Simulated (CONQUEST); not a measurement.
Crystal: TiPbO3.

```
CELL_PARAMETERS angstrom
3.87955 0.00000 0.00000
0.00000 3.87955 0.00000
0.00000 0.00000 4.28589
ATOMIC_POSITIONS crystal
Pb 0.99649 0.00153 0.88214
Ti 0.50754 0.49936 0.43363
O 0.49641 0.51828 0.99299
O 0.00623 0.50552 0.50781
O 0.50552 0.99524 0.50540
```

The cell is a database's computed one.

The cell isn't the ideal one: atoms moved at random, drawn with an rms of 0.05 Å.

Base run:

* Program: CONQUEST 1.3
* Functional: PBE
* Potentials or basis: PseudoDojo NC PBE, DZP, multi-site functions of range 3 bohr, grid cutoff 150 Ha
* k mesh: 7 × 7 × 6
* Occupations: fermi-dirac, width 0.05 eV
* Spin: no spin polarisation

Its results: band gap on the k mesh 0.23 eV, indirect (least direct gap 0.39 eV); pressure -10.7 GPa; largest force 1.068 eV/Å.

Question: The run is repeated on the same cell with these changes: potentials or basis from PseudoDojo NC PBE, DZP, multi-site functions of range 3 bohr, grid cutoff 150 Ha to PseudoDojo NC PBE, DZP, multi-site functions of range 6.5 bohr, grid cutoff 150 Ha. What comes out?

Answer: Band gap on the k mesh 1.43 eV, indirect (least direct gap 2.09 eV); pressure 2.5 GPa; largest force 1.593 eV/Å.

Caveats: multi-site functions contract the basis, which raises the energy a little and makes forces and stress less exact; spin-orbit coupling is left out, which as a rule narrows the gap of such compounds by several tenths of an eV; an odd mesh through Γ misses points on the zone boundary, where band edges often lie; the basis of atomic orbitals isn't converged, which shifts pressures, moduli and gaps.

Of two timed runs behind this (PBE single point), the shorter needed 2 min of wall time and the longer 3.2 min, on one thread of Intel Xeon Platinum 8488C (Sapphire Rapids). Launch command: `OMP_NUM_THREADS=1 Conquest`. The hosts were shared, so the times are rough.
